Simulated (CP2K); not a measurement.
TiS2 in CP2K: convergence with k mesh

TiS2:

```
CELL_PARAMETERS angstrom
3.41200 0.00000 0.00000
-1.70600 2.95488 0.00000
0.00000 0.00000 5.69500
ATOMIC_POSITIONS crystal
Ti 0.99053 0.99354 0.00162
S 0.69926 0.33391 0.76050
S 0.31958 0.66774 0.25485
```

The cell isn't the ideal one: atoms moved at random, drawn with an rms of 0.1 Å.

| Property | Result |
| --- | --- |
| Program | CP2K 2026.2 |
| Task | single point |
| Functional | PBE |
| Potentials or basis | POTENTIAL_UZH Ti GTH-PBE-q12, S GTH-PBE-q6; DZVP-MOLOPT-PBE-GTH basis |
| Density cutoff | 6123 eV |
| k mesh | 3 × 3 × 2 |
| Occupations | fermi-dirac, width 0.0259 eV |
| Spin | no spin polarisation |

These are the settings of the first run; the series varies k mesh, with any setting tied to it.

Hardware: 1 thread of Arm Neoverse V2 (shared host).

**Question.** The values tried are 3 × 3 × 2, 4 × 4 × 2, 4 × 4 × 3, 5 × 5 × 3, 6 × 6 × 3, 8 × 8 × 4, 9 × 9 × 5, 11 × 11 × 6, loosest first. From which on does the pressure stay within 0.1 GPa of the tightest run that finished?

**Answer.** From 8 × 8 × 4 on.

```tsv
k mesh	energy less the tightest run, at zero smearing (meV/atom)	pressure (GPa)	largest force (eV/Å)	gap on the mesh (eV)	SCF cycles	CPU time (s)	peak memory (GiB)
3 × 3 × 2	95.30	3.38	0.929	0.089	19	21	0.28
4 × 4 × 2	40.62	2.40	0.718	0.000	18	21	0.28
4 × 4 × 3	39.23	2.50	0.688	0.000	18	22	0.28
5 × 5 × 3	17.23	2.28	0.747	0.000	18	23	0.28
6 × 6 × 3	7.96	2.18	0.776	0.000	16	22	0.28
8 × 8 × 4	1.55	2.06	0.816	0.000	18	32	0.29
9 × 9 × 5	0.64	2.04	0.823	0.000	16	35	0.3
11 × 11 × 6	0.00	2.03	0.830	0.000	16	49	0.34
```

Against the tightest run, the energy stays within 1 meV/atom from 9 × 9 × 5 on; the gap on the mesh stays within 0.01 eV from 4 × 4 × 2 on. Not settled before the last step: the largest force (to 0.005 eV/Å). Meshes of other sizes hit other points, so gaps and Fermi surfaces needn't settle smoothly. The tightest run that finished is the yardstick and may itself not be fully converged.

Caveat, for the tightest run too: the basis of atomic orbitals isn't converged, which shifts pressures, moduli and gaps.
